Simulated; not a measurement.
BPO4 (started from an entry of an open crystallographic database), relaxed with r2SCAN. Space group I-4 (No. 82), tetragonal; a = 4.352 Å, c = 6.658 Å in the conventional setting, 10.51 Å³ an atom. Around B lie 4 O at 1.46 Å; around P lie 4 O at 1.53 Å; around O lie 1 B at 1.46 Å and 1 P at 1.53 Å.

```cif
data_structure
_symmetry_space_group_name_H-M 'I-4'
_symmetry_Int_Tables_number 82
_cell_length_a 4.3517
_cell_length_b 4.3517
_cell_length_c 6.6579
_cell_angle_alpha 90.000
_cell_angle_beta 90.000
_cell_angle_gamma 90.000
_cell_volume 126.08
loop_
_atom_site_label
_atom_site_type_symbol
_atom_site_symmetry_multiplicity
_atom_site_Wyckoff_symbol
_atom_site_fract_x
_atom_site_fract_y
_atom_site_fract_z
_atom_site_occupancy
B1 B 2 c 0.00000 0.50000 0.25000 1
P1 P 2 a 0.00000 0.00000 0.00000 1
O1 O 8 g 0.13877 0.25865 0.12687 1
```

The questions ask for values computed with an electronic-structure code on this geometry. Spin-unpolarised throughout; all numbers are computed.

Given (8×8×8 mesh): r2SCAN gives an indirect gap of 8.26 eV, from M to Γ; the least direct gap is 8.47 eV at Γ.

(1) How does the gap change from r2SCAN to LDA (8×8×8)?

(2) Estimate the gap with HSE06 on 6×6×6.

(3) How does the gap change from r2SCAN to DDH-PBE0 (6×6×6)?

(4) Estimate the gap with PBE0 on 6×6×6.

(5) Roughly how does the cost of the PBE0 run (6×6×6) compare with r2SCAN's (8×8×8)?

(6) What are ε∞ and the Born charges with PBE?

(7) Relaxed again with PBEsol, is the cell stable at the zone centre, and where do its optical modes lie?

Results:

(1) With LDA the valence top lies at M and the conduction bottom at Γ, 7.33 eV higher; the smallest vertical gap, at Γ, is 7.55 eV. The gap differs by -0.93 eV from r2SCAN's.

(2) With HSE06 the valence top lies at M and the conduction bottom at Γ, 9.52 eV higher; the smallest vertical gap, at Γ, is 9.75 eV. The gap differs by +1.26 eV from r2SCAN's.

(3) DDH-PBE0 gives an indirect gap of 11.74 eV, from M to Γ; the least direct gap is 11.99 eV at Γ. The share of exact exchange is 0.381. The gap differs by +3.48 eV from r2SCAN's.

(4) PBE0 gives an indirect gap of 10.29 eV, from M to Γ; the least direct gap is 10.53 eV at Γ. The gap differs by +2.03 eV from r2SCAN's.

(5) About 10 times as much (6 core-minutes against 40 core-seconds, on 4 threads of Intel(R) Xeon(R) Platinum 8259CL CPU @ 2.50GHz (Skylake/Cascade Lake), with other jobs on the host).

(6) ε∞: 2.61 along x and y, 2.64 along z. Born charges, averaged over directions: B +2.76, P +3.74, O -1.62 e.

(7) All optical modes at Γ are real, from 225 to 1099 cm⁻¹ without the longitudinal term; this says nothing of other wave vectors. With the long-range field the highest mode reaches 1248 cm⁻¹.
